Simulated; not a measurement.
**One structure, 4 elements: BP, AlP, GaP, InP**

Plane-wave DFT with scalar-relativistic PAW potentials, cutoff 420 eV, Γ-centred meshes chosen by cell and gap, Gaussian smearing with energies taken to zero width. Every cell was relaxed (cell and atoms) in a run of its own, within the symmetry of its start. Functional: PBEsol.

All members share space group F-43m and the same sites; only the element on one set of sites changes (B, Al, Ga, In). Members needn't be the stable form of their composition. Energies over the elements, where given, are against the elements' standard states in the same functional (H₂, N₂, O₂ and halogens uncorrected, Hg as a solid). The first member:

Space group F-43m (No. 216). a = 4.520 Å, b = 4.520 Å, c = 4.520 Å, α = 90.00°, β = 90.00°, γ = 90.00°
```tsv
atom	site	symmetry	x	y	z
B	4a	-43m	0.0000	0.0000	0.0000
P	4d	-43m	0.2500	0.2500	0.7500
```

| compound | V (Å³/atom) | a (Å) | gap on mesh (eV) | energy over elements (eV/atom) |
| --- | --- | --- | --- | --- |
| BP | 11.54 | 4.520 | 1.12 | -0.443 |
| GaP | 20.10 | 5.438 | 1.47 | -0.410 |
| InP | 25.39 | 5.879 | 0.57 | -0.212 |

Predict the member with Al.

V (Å³/atom) 20.47, a (Å) 5.471, gap on mesh (eV) 1.45, energy over elements (eV/atom) -0.575. Interpolating linearly in period between B and Ga would give 15.82 Å³/atom (22.7 % too small) and a gap of 1.29 eV, with -0.426 eV/atom over the elements. Over the whole series the volume has no steady trend down the group (least for B); the gap has no steady trend; binding against the elements is strongest for Al. Ga is no larger than Al here (20.10 against 20.47 Å³/atom), as one expects from the filled 3d shell's poor screening.

Cost: 9 timed runs behind this took 0.42 to 41 s of wall time each (median 4.8 s), on 1 to 8 threads of various Arm Neoverse and Intel Xeon processors (where recorded). Some hosts were shared with other jobs. The program was a development build.
